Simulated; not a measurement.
## SrZn$_{2}$Sb$_{2}$: how the free axis answers a strain

SrZn$_{2}$Sb$_{2}$, P-3m1, a = 4.507 Å, c = 7.737 Å. The structure is a COD entry; whether it is the stable form wasn't checked. The program: r2SCAN, PAW, 500 eV, Γ-centred 12×12×6 mesh on 5 atoms, Gaussian smearing 0.10 eV; no spin polarisation. Series: biaxial strain in the a-b plane, c and atoms relaxed; x is the strain in per cent. y is the change of c in per cent of 7.737 Å.

| x (%) | y (%) |
| --- | --- |
| -6.0 | ? |
| -4.0 | 2.49 |
| -2.0 | 1.27 |
| 0.0 | 0.00 |
| 2.0 | -1.37 |
| 4.0 | -2.79 |
| 6.0 | -4.29 |

Q: Fit y = c1 x + c2 x² to the other rows, say what c1 measures, and predict the missing y.

A: Least squares on the rows shown. y = −0.6595 x − 0.009341 x². With no stress along c, c1 = −2C13/C33 = -0.659. At x = -6.0 the fit asked for gives 3.62 %. The run gave 3.73 %, so the fit is 0.11 % too low, 1.4 % of the span of the series, against an rms of 0.008 % on the fitted rows. The row lies outside the fitted range. With a term in x³ added, a fit to the same known rows predicts 3.61 %, no real gain.

Cost: 7 runs of about 17 core-minutes in all, on Oxide Virtual Turin-like Processor (Zen 5) (shared hosts).